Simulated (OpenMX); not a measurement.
Something may be wrong with this OpenMX 3.8.5 calculation of ZrB2.

Contents of ZrB2.dat:

```
System.CurrrentDirectory             ./
System.Name                          ZrB2
DATA.PATH                            ./DFT_DATA13
level.of.stdout                      1
level.of.fileout                     1
Species.Number                       2
<Definition.of.Atomic.Species
  Zr  Zr7.0-s3p2d2           Zr_CA13
  B   B7.0-s2p2d1            B_CA13
Definition.of.Atomic.Species>

<Hubbard.U.values
  Zr  1s 0.0 2s 0.0 3s 0.0 1p 0.0 2p 0.0 1d 2.0 2d 0.0
  B   1s 0.0 2s 0.0 1p 0.0 2p 0.0 1d 0.0
Hubbard.U.values>

Atoms.Number                         3
Atoms.SpeciesAndCoordinates.Unit     FRAC
<Atoms.SpeciesAndCoordinates
    1  Zr    0.0000000000    0.0000000000    0.0000000000   6.220  5.780  on
    2  B     0.6666666667    0.3333333333    0.5000000000   1.500  1.500  off
    3  B     0.3333333333    0.6666666667    0.5000000000   1.500  1.500  off
Atoms.SpeciesAndCoordinates>

Atoms.UnitVectors.Unit               Ang
<Atoms.UnitVectors
     3.1700000000    0.0000000000    0.0000000000
    -1.5850000000    2.7453005300    0.0000000000
     0.0000000000    0.0000000000    3.5330000000
Atoms.UnitVectors>

scf.XcType                           LSDA-CA
scf.SpinPolarization                 on
scf.Hubbard.U                        on
scf.Hubbard.Occupation               onsite
scf.ElectronicTemperature            580.226
scf.energycutoff                     400.0
scf.maxIter                          100
scf.EigenvalueSolver                 cluster
scf.Kgrid                            6 6 5
scf.Mixing.Type                      rmm-diisk
scf.Init.Mixing.Weight               0.05
scf.Min.Mixing.Weight                0.001
scf.Max.Mixing.Weight                0.3
scf.Mixing.History                   25
scf.Mixing.StartPulay                8
scf.criterion                        1.0e-7
MD.Type                              nomd
Voronoi.charge                       on
Energy.Decomposition                 on
```

Potentials or basis: OpenMX 2013 LDA set, Zr7.0-s3p2d2, B7.0-s2p2d1, grid cutoff 400 Ry.

Launch:

```console
$ openmx ZrB2.dat -nt 1 > ZrB2.std
```

ZrB2.std:

```text
*******************************************************
 Welcome to OpenMX   Ver. 3.8.5
 Copyright (C), 2002-2014, T. Ozaki
 OpenMX comes with ABSOLUTELY NO WARRANTY.
 This is free software, and you are welcome to
 redistribute it under the constitution of the GNU-GPL.
*******************************************************

Automatic determination of Kerker_factor:   0.701909862565

<Input_std>  Your input file was normally read.
<Input_std>  The system includes 2 species and 3 atoms.

*******************************************************
                     PAO and VPS
*******************************************************

<SetPara_DFT>  PAOs of species Zr were normally found.
<SetPara_DFT>  PAOs of species B were normally found.
<SetPara_DFT>  VPSs of species Zr were normally found.
               Zr_CA13.vps is j-dependent.
               In case of scf.SpinOrbit.Coupling=off,
               j-dependent pseudo potentials are averaged by j-degeneracy,
               which corresponds to a scalar relativistic treatment.
<SetPara_DFT>  VPSs of species B were normally found.
[... 346 lines left out ...]
<DFT>  Total Spin Moment (muB) = -0.000000000000
<DFT>  Mixing_weight= 0.030000000000
<DFT>  Uele   =  -15.740889276740  dUele     =   0.000000023221
<DFT>  NormRD =    0.000000296423  Criterion =   0.000000100000
<MD= 1>  Force calculation
  Force calculation #1
  Force calculation #2
  Force calculation #3
  Force calculation #4
  Force calculation #5
<MD= 1>  Total Energy
  Force calculation #6
  Force calculation #7

*******************************************************
                Total Energy (Hartree) at MD = 1
*******************************************************

  Uele  =     -15.740889276740

  Ukin  =      19.452479755860
  UH0   =    -994.322938407467
  UH1   =       0.041364953621
  Una   =     -32.181390102259
  Unl   =       8.213454911780
  Uxc0  =      -5.063844631638
  Uxc1  =      -5.063844628306
  Ucore =     954.791829515499
  Uhub  =       0.033129934646
  Ucs   =       0.000000000000
  Uzs   =       0.000000000000
  Uzo   =       0.000000000000
  Uef   =       0.000000000000
  UvdW  =       0.000000000000
  Utot  =     -54.099758698264

*******************************************************
             MD or geometry opt. at MD = 1
*******************************************************

<Voronoi_Charge>  calculate Voronoi charges
```

Q: What happened, and what is wrong with the input?

A: The run was cut off at its time limit. The input holds a flaw that was put in on purpose: cluster solver for a crystal (scf.EigenvalueSolver = cluster; scf.maxIter = 100).

Timing: the OpenMX run behind this (3 atoms in its input) was stopped at its time limit after 5 min of wall time on one thread of AMD EPYC 9R45 (Zen 5). The host was shared, so the time is rough.
